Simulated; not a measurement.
# MnPd (Pm-3m): relaxation of cell and atoms with revPBE+D4

Aim: the relaxation of cell and atoms of MnPd with revPBE+D4.

All numbers are computed with an electronic-structure code; they aren't measurements. Logs are shortened: lines on timing, memory, paths and dates and some standing lists are left out, and cuts for length are marked.

### Step 1. Starting point

Symmetry: Pm-3m, No. 221, cubic system. The conventional cell has a = 3.110 Å, b = 3.110 Å, c = 3.110 Å, α = 90.00°, β = 90.00°, γ = 90.00°. Pd (site symmetry m-3m) has 8 Mn at 2.69 Å as nearest neighbours. Mn (site symmetry m-3m) is surrounded by 8 Pd at 2.69 Å.

The cell comes from a database or a generator and needn't be the stable form of this composition.

### Step 2. Relaxation of cell and atoms, revPBE+D4, collinear spin, ferromagnetic start

input.yaml reads:

```yaml
crystal:
  lattice:
    - [3.11012508, 0.0, 0.0]
    - [0.0, 3.11012508, 0.0]
    - [0.0, 0.0, 3.11012508]
  atoms:
    - { symbol: Pd, position: [0.5, 0.5, 0.5] }
    - { symbol: Mn, position: [0.0, 0.0, 0.0], spin: 4.0 }
hamiltonian:
  xc: revpbe
  pseudopotentials: { kind: paw }
  dispersion: d4
magnetization:
  spin_polarized: true
kpoints:
  mp_grid: { grid: [9, 9, 9] }
scf:
  occupations: { method: fermi_dirac, width: 0.05 }
output:
  forces: true
  stress: true
  eigenvalues: true
  write_density: true
  write_potential: true
  elf: true
  volumetric_format: npy
relax:
  f_tol: 0.01
  max_steps: 40
  cell: { stress_tol: 0.05 }
```

Potentials or basis: built-in PAW.

On the command line:

```
dft run input.yaml --threads 2 --pin off --max-ram 5632MiB --backend cpu --events-out ev --progress --plain --runs-dir out
```

What it wrote:

```text
Warning: RAYON_NUM_THREADS=2 ignored (pool sized by the plan → 2); use --threads N
Engine: dft, aarch64-unknown-linux-gnu
Pseudopotentials: kind: paw
Pseudopotential: Pd, paw, valence charge 18, recommended cutoff 420 eV (normal), Pd.paw
Pseudopotential: Mn, paw, valence charge 15, recommended cutoff 420 eV (normal), Mn.paw
Functional definition: revPBE
  parameter kappa = 1.245
  parameter beta = 0.06672455060314922
  exchange = pbe_x(kappa = kappa, mu = beta*pi^2/3)
  correlation = pbe_c(beta = beta)
Crystal: 2 atoms, lattice volume = 30.084 Å³
Basis set: ecut = 420 eV, 619 PW (Γ), exchange–correlation on 48×48×48 points (8 copies of the dense FFT grid, shifted against one another)
Bands: 23, of which v1, the nominal top of the filled ones, is band 17 counted from 1 (16 counted from 0)
Symmetry: 48 space group operations
Space group: Pm-3m (ITA 221), of the structure as read, at distance tolerance 3.1e-5 Å
Magnetic group: BNS 221.92 (UNI 1594), of the structure as read, at distance tolerance 3.1e-5 Å
k-points: 35 of 729
Non-local potential: Pd, projectors of the file, l = 0: 2, l = 1: 2, l = 2: 2, l = 3: 1
Non-local potential: Mn, projectors of the file, l = 0: 3, l = 1: 2, l = 2: 3, l = 3: 1
PAW form: soft (Blöchl's): semilocal exchange-correlation on the pseudo side does not see the compensation charge
PAW frozen core: Pd, regenerated for the run's functional, and the local potential with it (the file was generated under x = pbe(κ = 0.804, μ = 0.2195149727645171), c = pbe(β = 0.06672455060314922))
PAW frozen core: Mn, regenerated for the run's functional, and the local potential with it (the file was generated under x = pbe(κ = 0.804, μ = 0.2195149727645171), c = pbe(β = 0.06672455060314922))
PAW one-centre angular grid: Pd, 590 points (default); XC on 64 Gauss nodes
PAW one-centre angular grid: Mn, 590 points (default); XC on 64 Gauss nodes
Initial density: superposition of atomic densities (chi_scale 0.1, normalization cell)
Starting moments: Σ|m| = 4 μB on 1 of 2 sites
Initial wavefunctions: pseudopotential atomic-orbital guess
Functional: x = revpbe(κ = 1.245, μ = 0.2195149727645171), c = pbe(β = 0.06672455060314922)
SCF iter   1: F=—  HF=-10883.798645 eV  |F-HF|=—  |Δ(HF+E_count)|=         —  Δρ=1.31e-1 (↑8.45e-2 ↓1.31e-1)  dr2=1.90e1  dr2_m=2.97e-1  M=4.459 μB ∫|m|=4.476 μB  β_m=0.30  ethr=3.10e-3  ⟨swp⟩=4.9  Hψ=6186  notcnv=0
Mixer restart at iter 1: flushing history
preconditioner: auto → none  [metal: Δε(μ)=0.040 eV  Ē_g=8.212 eV  σ=0.050 eV  W_gap=0.20  n_scr=6 (ndim 8)  ℏωp=27.9 eV  f_vac=0.000  D(μ)=1.76/eV (n_scr^D=18)  sad-step TF]
SCF iter   2: F=—  HF=-10882.385725 eV  |F-HF|=—  |Δ(HF+E_count)|=    1.41e0  Δρ=4.98e-2 (↑2.79e-2 ↓4.98e-2)  dr2=2.43e0  dr2_m=7.97e-2  M=4.373 μB ∫|m|=4.409 μB  β_m=0.37  ethr=3.10e-3  ⟨swp⟩=2.9  Hψ=3663  notcnv=0  defer=41
SCF iter   3: F=—  HF=-10882.141503 eV  |F-HF|=—  |Δ(HF+E_count)|=   2.44e-1  Δρ=1.84e-2 (↑1.84e-2 ↓1.30e-2)  dr2=1.00e-1  dr2_m=2.90e-2  M=4.341 μB ∫|m|=4.400 μB  β_m=0.48  ethr=3.10e-3  ⟨swp⟩=2.3  Hψ=2849  notcnv=0  defer=46
SCF iter   4: F=—  HF=-10882.158213 eV  |F-HF|=—  |Δ(HF+E_count)|=         —  Δρ=1.01e-2 (↑5.27e-3 ↓1.01e-2)  dr2=1.89e-2  dr2_m=1.01e-2  M=4.380 μB ∫|m|=4.450 μB  β_m=0.48  ethr=3.04e-4  ⟨swp⟩=2.5  Hψ=3222  notcnv=0  defer=49
Mixer restart at iter 4: flushing history
SCF iter   5: F=—  HF=-10882.160455 eV  |F-HF|=—  |Δ(HF+E_count)|=   2.24e-3  Δρ=8.22e-3 (↑8.22e-3 ↓4.36e-3)  dr2=5.57e-3  dr2_m=9.53e-3  M=4.399 μB ∫|m|=4.474 μB  β_m=0.58  ethr=5.72e-5  ⟨swp⟩=2.0  Hψ=2926  notcnv=0  defer=50
SCF iter   6: F=—  HF=-10882.165122 eV  |F-HF|=—  |Δ(HF+E_count)|=   4.67e-3  Δρ=3.73e-3 (↑1.71e-3 ↓3.73e-3)  dr2=7.62e-3  dr2_m=4.58e-4  M=4.380 μB ∫|m|=4.461 μB  β_m=0.58  ethr=1.69e-5  ⟨swp⟩=2.0  Hψ=3260  notcnv=0  defer=50
SCF iter   7: F=—  HF=-10882.168866 eV  |F-HF|=—  |Δ(HF+E_count)|=   3.74e-3  Δρ=2.77e-3 (↑2.77e-3 ↓1.78e-3)  dr2=4.99e-3  dr2_m=3.54e-4  M=4.397 μB ∫|m|=4.481 μB  β_m=0.47  ethr=1.69e-5  ⟨swp⟩=2.0  Hψ=3034  notcnv=0  defer=50
SCF iter   8: F=—  HF=-10882.167712 eV  |F-HF|=—  |Δ(HF+E_count)|=   1.15e-3  Δρ=7.00e-4 (↑7.00e-4 ↓4.62e-4)  dr2=6.98e-5  dr2_m=7.29e-5  M=4.391 μB ∫|m|=4.476 μB  β_m=0.59  ethr=1.51e-5  ⟨swp⟩=2.1  Hψ=2390  notcnv=0  defer=50
SCF iter   9: F=—  HF=-10882.167761 eV  |F-HF|=—  |Δ(HF+E_count)|=   4.90e-5  Δρ=1.68e-4 (↑1.68e-4 ↓6.98e-5)  dr2=4.52e-6  dr2_m=2.95e-6  M=4.391 μB ∫|m|=4.476 μB  β_m=0.72  ethr=2.12e-7  ⟨swp⟩=2.0  Hψ=2284  notcnv=0  defer=50
[... 37 lines left out ...]
preconditioner: auto → none  [metal: Δε(μ)=0.042 eV  Ē_g=8.999 eV  σ=0.050 eV  W_gap=0.21  n_scr=0 (ndim 8)  ℏωp=28.1 eV  f_vac=0.000  D(μ)=2.21/eV (n_scr^D=26)]
SCF iter   2: F=—  HF=-10882.169942 eV  |F-HF|=—  |Δ(HF+E_count)|=   1.16e-6  Δρ=2.24e-5 (↑2.24e-5 ↓1.65e-5)  dr2=3.74e-7  dr2_m=1.52e-8  M=4.366 μB ∫|m|=4.452 μB  β_m=0.38  ethr=1.52e-9  ⟨swp⟩=2.0  Hψ=2685  notcnv=0
SCF iter   3: F=—  HF=-10882.169942 eV  |F-HF|=—  |Δ(HF+E_count)|=   4.65e-8  Δρ=7.55e-6 (↑6.76e-6 ↓7.55e-6)  dr2=1.28e-8  dr2_m=3.35e-9  M=4.366 μB ∫|m|=4.452 μB  β_m=0.51  ethr=1.13e-9  ⟨swp⟩=2.0  Hψ=2219  notcnv=0
SCF iter   4: F=—  HF=-10882.169942 eV  |F-HF|=—  |Δ(HF+E_count)|=   7.23e-8  Δρ=4.32e-6 (↑1.87e-6 ↓4.32e-6)  dr2=1.14e-8  dr2_m=7.71e-10  M=4.366 μB ∫|m|=4.452 μB  β_m=0.55  ethr=3.87e-11  ⟨swp⟩=2.0  Hψ=2256  notcnv=0
SCF iter   5: F=—  HF=-10882.169942 eV  |F-HF|=—  |Δ(HF+E_count)|=   3.07e-8  Δρ=3.61e-6 (↑2.66e-6 ↓3.61e-6)  dr2=3.69e-9  dr2_m=2.15e-9  M=4.366 μB ∫|m|=4.452 μB  β_m=0.78  ethr=3.47e-11  ⟨swp⟩=2.0  Hψ=2330  notcnv=0
SCF iter   6: F=—  HF=-10882.169942 eV  |F-HF|=—  |Δ(HF+E_count)|=   2.66e-8  Δρ=2.40e-6 (↑2.40e-6 ↓1.41e-6)  dr2=4.69e-9  dr2_m=1.80e-10  M=4.366 μB ∫|m|=4.452 μB  β_m=0.81  ethr=1.12e-11  ⟨swp⟩=2.7  Hψ=2984  notcnv=0
SCF iter   7: F=—  HF=-10882.169942 eV  |F-HF|=—  |Δ(HF+E_count)|=   3.11e-9  Δρ=4.69e-7 (↑4.69e-7 ↓2.40e-7)  dr2=1.35e-10  dr2_m=1.17e-11  M=4.366 μB ∫|m|=4.452 μB  β_m=0.91  ethr=1.12e-11  ⟨swp⟩=2.0  Hψ=2255  notcnv=0
SCF iter   8: F=—  HF=-10882.169942 eV  |F-HF|=—  |Δ(HF+E_count)|=  7.28e-11  Δρ=1.06e-7 (↑9.16e-8 ↓1.06e-7)  dr2=1.34e-11  dr2_m=2.67e-13  M=4.366 μB ∫|m|=4.452 μB  β_m=0.95  ethr=1.00e-12  ⟨swp⟩=2.1  Hψ=2151  notcnv=0
SCF iter   9: F=-10882.169942 eV  HF=-10882.169942 eV  |F-HF|=1.82e-12  |Δ(HF+E_count)|=  9.09e-12  Δρ=6.00e-8 (↑3.56e-8 ↓6.00e-8)  dr2=3.31e-12  dr2_m=5.76e-14  M=4.366 μB ∫|m|=4.452 μB  ethr=1.00e-12  ⟨swp⟩=4.0  Hψ=6335  notcnv=0
SCF 4 converged in 9 iterations: F = -10882.169942 eV  dr2 = 3.31e-12
relax step   4: F+E_penalty+E_count = -10882.16994188 eV  Δ(F+E_penalty+E_count) = +2.385e-4 eV  max|allowed force component| = 2.432e-30 eV/Å  Δτ_max = 0.0000 Å  P = -0.008 GPa  Ω = 29.686 Å³  stress off target by 8.18e-3 GPa  SCF on the basis re-selected at this cell (its energy is not comparable with the rows above)  (9 SCF iters)
basis re-selected at this cell: Δ(F+E_penalty+E_count) = +2.385e-4 eV, ΔP = +0.008 GPa vs the last step (what re-selecting the basis moved, of the pressure what is left beyond the Pulay correction that the steps carried, after the strain that the cell walked since its last selection, with what the two solves' SCF thresholds leave and, on support functions, any second-order correction that the steps lacked; it is no measure of the basis error at this ecutwfc). This SCF's stress stands 8.18e-3 GPa from its target on what of the cell is left free (relax.cell.stress_tol is 5.00e-2 GPa) and its largest allowed force component is 2.43e-30 eV/Å (relax.f_tol is 1.00e-2 eV/Å): within both
SCF converged after 9 iterations
Magnetization: 4.3656 μB (18.6828 up, 14.3172 down)
Absolute magnetization: 4.4524 μB (∫|ρ↑−ρ↓|, with the PAW one-centre terms)
Spin contamination: 0.0985 ħ² per cell (⟨S²⟩ above its minimum at these occupations)
Per-site moments (μB) at R_I (Å): [(0.3368442971408708, 1.1061247085464225), (3.904215256007808, 1.1061247085464225)]
Free energy (F): -10882.169942 eV
Harris-Foulkes:  -10882.169942 eV  (|F-HF|=1.82e-12)
Internal energy: -10882.153390 eV  (E = F + TS)
E sigma→0 (E₀):  -10882.161666 eV
Entropy (-TS):   -0.016551 eV (-8.276 meV/atom)
Fermi energy:    17.724384 eV
--- Per-component energies (eV) ---
  E_band       = -388.393460
  E_kinetic    = 814.886572
  E_local      = -3693.749294  (includes V_loc(G=0)·N_el)
  E_nonlocal   = 464.037929
  E_hartree    = 1507.945730
  E_xc         = -281.576081
  E_vxc        = -355.590650  (∫ρ·V_xc dr)
  E_paw        = -5063.386763  (= ΣΔE_a)
  E_vpaw       = -633.869651  (= ΣTr[D̂ρ^β])
  E_aug_tail   = 0.000206  (compensation charges beyond the density's cutoff)
  E_ewald      = -4628.953886
  E_disp       = -1.244110  (pairwise vdW)
  E_core_change = -0.113693  (= ΣΔE_core)
  E_smearing   = -0.016551  (= −TS)
  E_closure    = -0.000000  (closes the sum)
  Σ components = -10882.169942   (vs F -10882.169942, Δ=0.00e0)
--- Forces (eV/Å), atoms counted from 1 ---
  atom   1  Pd     0.00000000    -0.00000000     0.00000000
  atom   2  Mn     0.00000000     0.00000000    -0.00000000
  max |Σ_I F_I| component: 3.55e-30 eV/Å
--- Stress (GPa, compression-positive) ---
       -0.008179      -0.000000       0.000000
       -0.000000      -0.008179       0.000000
        0.000000       0.000000      -0.008179
  P = ⅓ Tr σ = -0.0082 GPa (-0.082 kbar)
--- Band table (eV; the first three rows and the last of 70) ---
  k-point 0 ↑: bands = ["-67.2318", "-63.6862", "-32.9596", "-32.9596", "-32.9596", "-32.3436", "-32.3436", "-32.3436", "9.5698", "12.1914", "12.1914", "14.3638", "14.3638", "14.3638", "15.8421", "15.8421", "16.8508", "16.8508", "16.8508", "25.3529", "25.3529", "25.3529", "31.8916"]
  k-point 1 ↑: bands = ["-67.2314", "-63.6860", "-32.9638", "-32.9565", "-32.9565", "-32.3508", "-32.3460", "-32.3460", "9.7938", "12.2870", "12.3108", "14.3592", "14.3592", "14.4316", "15.7287", "15.8861", "16.6378", "16.6378", "16.7704", "24.1229", "25.8236", "25.8236", "31.8136"]
  k-point 2 ↑: bands = ["-67.2302", "-63.6854", "-32.9744", "-32.9485", "-32.9485", "-32.3690", "-32.3522", "-32.3522", "10.4340", "12.5637", "12.6183", "14.3613", "14.3613", "14.6284", "15.4060", "16.0113", "16.1397", "16.1397", "16.5418", "21.8172", "27.0864", "27.0864", "31.6030"]
  k-point 34 ↓: bands = ["-66.9133", "-59.4169", "-32.6750", "-32.6745", "-32.6745", "-28.1967", "-28.1967", "-28.1961", "13.3378", "13.4184", "13.4184", "16.0419", "16.0419", "16.6734", "17.2153", "17.2153", "20.2316", "20.2316", "24.0442", "25.3228", "25.3228", "25.9230", "26.8841"]
--- Relaxed structure (3 steps of the walk, 3 accepted, 1 SCFs on fresh bases) ---
  F+E_penalty+E_count = -10882.16994188 eV   max|allowed force component| = 2.432e-30 eV/Å   (the final SCF, on the basis selected at the relaxed cell)
  cell:  # Å, volume = 29.6858 Å³
    - [3.096346173268234, -3.1296361596292574e-34, -2.246918268451775e-34]
    - [-1.845682863371101e-34, 3.096346173268234, 0.0]
    - [-2.246918268451775e-34, 0.0, 3.096346173268234]
  atoms:
    - { symbol: Pd, position: [0.5, 0.5, 0.5] }
    - { symbol: Mn, position: [2.322169400160157e-35, -4.837852916933594e-37, -6.450470556005325e-37] }
```

Run time: 10 s. Hardware: 2 threads of Arm Neoverse V1, shared host; peak memory 0.34 GiB.

What came out:

* Free energy: -10882.1699 eV
* Relaxed volume: 14.84 Å³/atom
* Relaxed cell: a = 3.096 Å, b = 3.096 Å, c = 3.096 Å, α = 90.00°, β = 90.00°, γ = 90.00°
* Space group after relaxing (to 0.05 Å): Pm-3m (No. 221)
* Energy gained by relaxing: 1.1 meV/atom
* Ionic steps: 4
* Pressure after relaxing: 0.0 GPa
* Band gap on the k mesh: none (metal or under the smearing width)
* Net moment: 4.37 μB per cell
* Absolute moment: 4.45 μB per cell
* Site moments: Pd +0.34; Mn +3.90 μB

The path:
| step | energy change (eV) | largest force (eV/Å) | volume (Å³) |
| --- | --- | --- | --- |
| 1 | 0.0000 | 0.0000 | 30.08 |
| 2 | -0.0023 | 0.0000 | 29.57 |
| 3 | -0.0024 | 0.0000 | 29.69 |
| 4 | -0.0022 | 0.0000 | 29.69 |

Final structure:
```yaml
crystal:
  lattice:
    - [3.09635, 0.00000, 0.00000]
    - [0.00000, 3.09635, 0.00000]
    - [0.00000, 0.00000, 3.09635]
  atoms:
    - { symbol: Pd, position: [0.50000, 0.50000, 0.50000] }
    - { symbol: Mn, position: [0.00000, 0.00000, 0.00000] }
```

Caveat: the plane-wave basis is chosen anew once the cell has moved, so the energies of steps on either side of that aren't comparable; pairwise dispersion overbinds metals, which lowers pressure and volume; the PAW data sets come from PBE, with cores solved anew for the run's functional, which leaves a small shift of forces and pressure.
